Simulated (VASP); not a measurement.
# BeSe: convergence, RPA pressure from two volumes

BeSe, F-43m (no. 216), 2 atoms in the cell. PBE, RPA total energies; PAW potentials Se_GW, Be_GW (PBE set). VASP 6.6.1.

Wanted: RPA pressure within 0.3 GPa.

Volumes (share of the given one): 0.97, 1.03; Procedure: DFT and exact exchange, then all-in-one ACFDT.

The series start from Plane-wave cutoff ENCUT (eV): 250; k mesh of the correlation step: 4x4x4; k mesh of the exchange step: 6x6x6; Frequency points NOMEGA: 12; Long-wave limit: ESF_SPLINES = T; Share of all bands kept (NBANDSEXACT over plane waves): 1; FFT grid for exchange (PRECFOCK): Normal; KPAR in the correlation step: 1. Each series keeps the choices made before it, and each single choice may use up half of a tolerance. Times cover all steps of a run.

## Plane-wave cutoff ENCUT (eV)

| Plane-wave cutoff ENCUT (eV) | RPA pressure (GPa) |
|---|---|
| 200 | 5.08 |
| 250 | 4.44 |
| 300 | 4.31 |
| 350 | 4.12 |
| 400 (reference) | 4.16 |

Chosen: 300, the loosest value from which every tighter one stays within half of the tolerance.

## k mesh of the correlation step

| k mesh of the correlation step | RPA pressure (GPa) | Time (s) |
|---|---|---|
| 2x2x2 | 3.80 | 21 |
| 3x3x3 | 4.31 | 26 |
| 4x4x4 | 4.31 | 53 |
| 5x5x5 (reference) | 4.31 | 114 |

Chosen: 3x3x3.

## k mesh of the exchange step

| k mesh of the exchange step | RPA pressure (GPa) | Time (s) |
|---|---|---|
| 2x2x2 | 14.56 | 20 |
| 4x4x4 | 4.67 | 22 |
| 6x6x6 | 4.31 | 26 |
| 8x8x8 | 4.30 | 48 |
| 10x10x10 (reference) | 4.31 | 96 |

Chosen: 6x6x6.

## Frequency points NOMEGA

| Frequency points NOMEGA | RPA pressure (GPa) | Time (s) |
|---|---|---|
| 4 | 4.13 | 18 |
| 6 | 4.32 | 20 |
| 8 | 4.31 | 21 |
| 12 | 4.31 | 26 |
| 16 (reference) | 4.31 | 32 |

Chosen: 6.

## Long-wave limit

| Long-wave limit | RPA pressure (GPa) | Time (s) |
|---|---|---|
| ESF_SPLINES = T | 4.32 | 20 |
| LOPTICS = T | 3.84 | 19 |
| left out | 5.04 | 19 |

Chosen: ESF_SPLINES = T; no other choice that stays within half of the tolerance saves 30 % of the time.

## Share of all bands kept (NBANDSEXACT over plane waves)

| Share of all bands kept (NBANDSEXACT over plane waves) | RPA pressure (GPa) | Time (s) |
|---|---|---|
| 0.15 | -0.43 | 16 |
| 0.3 | 6.87 | 16 |
| 0.5 | 4.06 | 18 |
| 0.7 | 4.35 | 18 |
| 1 (reference) | 4.32 | 20 |

Chosen: 0.7.

## FFT grid for exchange (PRECFOCK)

| FFT grid for exchange (PRECFOCK) | RPA pressure (GPa) | Time (s) |
|---|---|---|
| Normal | 4.35 | 18 |
| Fast | 4.29 | 15 |

Chosen: Normal.

## KPAR in the correlation step

| KPAR in the correlation step | RPA pressure (GPa) | Time (s) |
|---|---|---|
| 1 | 4.35 | 18 |
| 2 | 4.35 | 19 |
| 4 | 4.35 | 19 |
| 8 | 4.35 | 20 |

Chosen: 1.

## All choices together

| Input | RPA pressure (GPa) |
|---|---|
| separate steps on meshes that don't match, 32 bands: a meaningless result (naive) | -2722.70 |
| chosen settings | 4.35 |
| reference settings throughout | 4.12 |

The tolerance is met.

## The input

INCAR.step1:
```
SYSTEM = BeSe
ISMEAR = 0 ; SIGMA = 0.05
EDIFF = 1E-8 ; PREC = Accurate
LASPH = .True. ; LREAL = .False.
LCHARG = .False. ; ENCUT = 300
GGA = PE ; LWAVE = .True.
ALGO = Normal ; KPAR = 8
```

INCAR.step2:
```
SYSTEM = BeSe
ISMEAR = 0 ; SIGMA = 0.05
EDIFF = 1E-8 ; PREC = Accurate
LASPH = .True. ; LREAL = .False.
LCHARG = .False. ; ENCUT = 300
GGA = PE ; ALGO = Eigenval
NELM = 1 ; LWAVE = .False.
PRECFOCK = Normal ; LHFCALC = .True.
AEXX = 1.0 ; ALDAC = 0.0
AGGAC = 0.0 ; HFRCUT = -1
KPAR = 8
```

INCAR.step3:
```
SYSTEM = BeSe
ISMEAR = 0 ; SIGMA = 0.05
EDIFF = 1E-8 ; PREC = Accurate
LASPH = .True. ; LREAL = .False.
LCHARG = .False. ; ENCUT = 300
GGA = PE ; ALGO = ACFDT
NOMEGA = 6 ; LWAVE = .False.
PRECFOCK = Normal ; ESF_SPLINES = .True.
NBANDSEXACT = 272
```

INCAR.step6, as INCAR.step3 but for:
```
- NBANDSEXACT = 272
+ NBANDSEXACT = 288
```

KPOINTS.step1:
```
Automatic mesh
0
Gamma
  6 6 6
  0 0 0
```

KPOINTS.step3:
```
Automatic mesh
0
Gamma
  3 3 3
  0 0 0
```

POSCAR.step1:
```
BeSe
1.0
    0.0000000000      2.5093921886      2.5093921886
    2.5093921886      0.0000000000      2.5093921886
    2.5093921886      2.5093921886      0.0000000000
Se Be
1 1
Direct
    0.7500000000      0.7500000000      0.7500000000
    0.0000000000      0.0000000000      0.0000000000
```

POSCAR.step4:
```
BeSe
1.0
    0.0000000000      2.5601006423      2.5601006423
    2.5601006423      0.0000000000      2.5601006423
    2.5601006423      2.5601006423      0.0000000000
Se Be
1 1
Direct
    0.7500000000      0.7500000000      0.7500000000
    0.0000000000      0.0000000000      0.0000000000
```

Commands (each step's output is kept before the next begins):
```
cat potpaw_PBE.64/Se_GW/POTCAR potpaw_PBE.64/Be_GW/POTCAR > POTCAR
cp INCAR.step1 INCAR
cp KPOINTS.step1 KPOINTS
cp POSCAR.step1 POSCAR
mpirun -np 8 vasp_std > vasp.out
cp INCAR.step2 INCAR
mpirun -np 8 vasp_std > vasp.out
rm WAVECAR CHG
cp INCAR.step3 INCAR
cp KPOINTS.step3 KPOINTS
mpirun -np 8 vasp_std > vasp.out
rm WAVECAR CHG
cp INCAR.step1 INCAR
cp KPOINTS.step1 KPOINTS
cp POSCAR.step4 POSCAR
mpirun -np 8 vasp_std > vasp.out
cp INCAR.step2 INCAR
mpirun -np 8 vasp_std > vasp.out
rm WAVECAR CHG
cp INCAR.step6 INCAR
cp KPOINTS.step3 KPOINTS
mpirun -np 8 vasp_std > vasp.out
```

The chosen input took VASP 6.6.1 18 s on 8 cores (AMD EPYC 9R45 (Zen 5)), a shared host.

## An input that fails: ENCUTGW = 30

It runs to its end, but against the unchanged starting input it is off by 1.83 GPa in the RPA pressure.

Changes against the starting input:
```
(steps 3 and 6)
+ ENCUTGW = 30
```
